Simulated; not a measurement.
Ti2Ag:

```
Ag Ti
1.0
    -1.47266    1.47266    5.91196
     1.47266   -1.47266    5.91196
     1.47266    1.47266   -5.91196
Ag Ti
1 2
Direct
  0.00000 0.00000 0.00000
  0.67151 0.67151 0.00000
  0.32849 0.32849 0.00000
```

The cell comes from a database or a generator and needn't be the stable form of this composition.

- Program: an electronic-structure code
- Task: relaxation of cell and atoms
- Functional: PBEsol
- Potentials or basis: built-in PAW
- Cutoff: 420 eV (not typed: the program's choice for these potentials)
- k mesh: 13 × 13 × 13
- Occupations: fermi-dirac, width 0.05 eV
- Spin: no spin polarisation

At the start: volume 17.10 Å³/atom.

Task: How do energy, volume and symmetry change on relaxing?

Result: It ends after 5 steps and the volume is 16.60 Å³/atom (-2.9 %); space group I4/mmm (No. 139, to 0.05 Å).

Step by step:
```csv
step,energy change (eV),largest force (eV/Å),volume (Å³)
1,0.0000,0.0012,51.29
2,-0.0168,0.0067,49.89
3,-0.0171,0.0076,49.79
4,-0.0173,0.0010,49.79
5,-0.0171,0.0009,49.79
```

Final structure:
```
CELL_PARAMETERS angstrom
-1.44911 1.44911 5.92756
1.44911 -1.44911 5.92756
1.44911 1.44911 -5.92756
ATOMIC_POSITIONS crystal
Ag 0.00000 0.00000 0.00000
Ti 0.67143 0.67143 0.00000
Ti 0.32857 0.32857 0.00000
```

Caveat: the plane-wave basis is chosen anew once the cell has moved, so the energies of steps on either side of that aren't comparable; the PAW data sets come from PBE, with cores solved anew for the run's functional, which leaves a small shift of forces and pressure.

Time and hardware: the PBEsol cell relaxation behind this (3 atoms in its input) took 1.8 min of wall time on 2 threads of Intel Xeon at 2.5 GHz (Skylake/Cascade Lake), with a peak memory of 0.55 GiB. The command was `dft run input.yaml --threads 2 --pin off --max-ram 5632MiB --backend cpu --events-out ev --progress --plain --runs-dir out`. The host was shared, so the time is rough. The program was a development build.
